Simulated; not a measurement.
CsLi₂Br₃: where the heat goes in a short trajectory

Theory: DFT PBEsol, scalar-relativistic, plane waves, PAW. Settings: plane waves to 420 eV, k-mesh 2×2×1 (shifted by 0.5, 0.5, 0.0 steps), Fermi–Dirac smearing 0.069 eV. The mesh is coarse. No spin polarisation.

18 atoms start on the lattice sites below (V = 532.7 Å³, 1.02 times the source cell's; static pressure -0.92 GPa, largest force component 0.02 eV/Å) with velocities drawn for 800 K; constant energy, fixed cell, 66 steps of 1.5 fs.

```
Cs Li Br
1.0
    -4.69453   -5.68164    0.00000
    -2.34727   -2.84082    6.65701
    -9.38907    5.68164    0.00000
Cs Li Br
3 6 9
Cartesian
  -7.0418 0.0000 0.0000
  -2.3473 0.0000 0.0000
  -11.7363 0.0000 0.0000
  -7.0418 0.0000 4.1094
  -7.0418 -5.6816 4.1094
  -11.7363 0.0000 4.1094
  -9.3891 2.8408 2.5476
  -9.3891 -2.8408 2.5476
  -4.6945 -2.8408 2.5476
  -11.7363 -2.8408 3.7158
  -7.0418 -2.8408 3.7158
  -2.3473 -2.8408 3.7158
  -9.3891 0.0000 2.9412
  -4.6945 0.0000 2.9412
  -4.6945 -5.6816 2.9412
  -9.3891 2.8408 0.0000
  -4.6945 2.8408 0.0000
  -4.6945 -2.8408 0.0000
```

| t (fs) | T (K) | kinetic energy (meV/atom) | potential energy over the first frame (meV/atom) | P with the kinetic part (GPa) |
| --- | --- | --- | --- | --- |
| 0.0 | 800 | 97.7 | 0.0 | -0.55 |
| 6.0 | 774 | 94.5 | 3.2 | -0.50 |
| 12.0 | 703 | 85.9 | 11.8 | -0.37 |
| 18.0 | 615 | 75.0 | 22.7 | -0.21 |
| 24.0 | 546 | 66.7 | 31.0 | -0.08 |
| 30.0 | 514 | 62.8 | 34.9 | 0.01 |
| 36.0 | 495 | 60.5 | 37.2 | 0.06 |
| 42.0 | 466 | 56.9 | 40.8 | 0.11 |
| 48.0 | 429 | 52.4 | 45.3 | 0.15 |
| 54.0 | 398 | 48.6 | 49.1 | 0.16 |
| 60.0 | 382 | 46.6 | 51.1 | 0.14 |
| 66.0 | 381 | 46.5 | 51.2 | 0.09 |
| 72.0 | 387 | 47.3 | 50.4 | 0.04 |
| 78.0 | 384 | 46.9 | 50.8 | 0.02 |
| 84.0 | 361 | 44.1 | 53.6 | 0.04 |
| 90.0 | 328 | 40.1 | 57.6 | 0.08 |
| 96.0 | 312 | 38.0 | 59.7 | 0.10 |

T counts 3N − 3 degrees of freedom. Means over every step of the second half, not only the rows shown: T = 368 K, kinetic energy 45.0 meV/atom, potential energy 52.7 meV/atom, P = 0.09 GPa.

**Question.** Does the potential energy follow equipartition for harmonic vibrations?

**Answer.** In a harmonic crystal each vibration holds as much potential as kinetic energy on average, here 45.0 meV/atom. The run has 52.7, a ratio of 1.17. That is near one, as for a crystal vibrating about its sites. At constant energy a start from the lattice sites hands about half of the kinetic energy to the potential, so T should settle near 400 K. So short a run gives a rough mean.

**Question.** Split the rise of pressure into the kinetic part and the rest. Can a thermal Grüneisen parameter be estimated?

**Answer.** The program counts the kinetic part as N k_B T/V = 0.17 GPa. The pressure lies 1.01 GPa over the static one in all, so the forces add 0.84 GPa. For a harmonic mode with ω ∝ V^(−γ) and an amplitude that scales with the cell, the forces add (2γ − 2/3)U/V, which needs no equipartition; when U equals the kinetic energy K, this and the kinetic part 2K/(3V) sum to the Mie–Grüneisen γE_th/V. With U = N × 52.7 meV, γ = 1/3 + V ΔP_forces/(2U) = 1.80, for harmonic vibrations a mean over the modes weighted by their potential energy, for uniform scaling of the cell (in a layered or otherwise anisotropic crystal this differs from γ under hydrostatic pressure). Most solids fall between 1 and 3, and tetrahedral, framework and layered ones often lower; anharmonic motion and pressure swings in a cell of 18 atoms make this value uncertain by tenths or more.

Wall time of the runs with 18 atoms in the input: PBEsol single point, 1.8 s; PBEsol dynamics run, 65 s. They ran on 4 threads (processor not recorded). Launch command: `dft run input.yaml --threads 4 --pin off --max-ram 5120MiB --backend cpu --events-out ev --progress --plain --runs-dir out`. This isn't a like-for-like benchmark. The program was a development build.
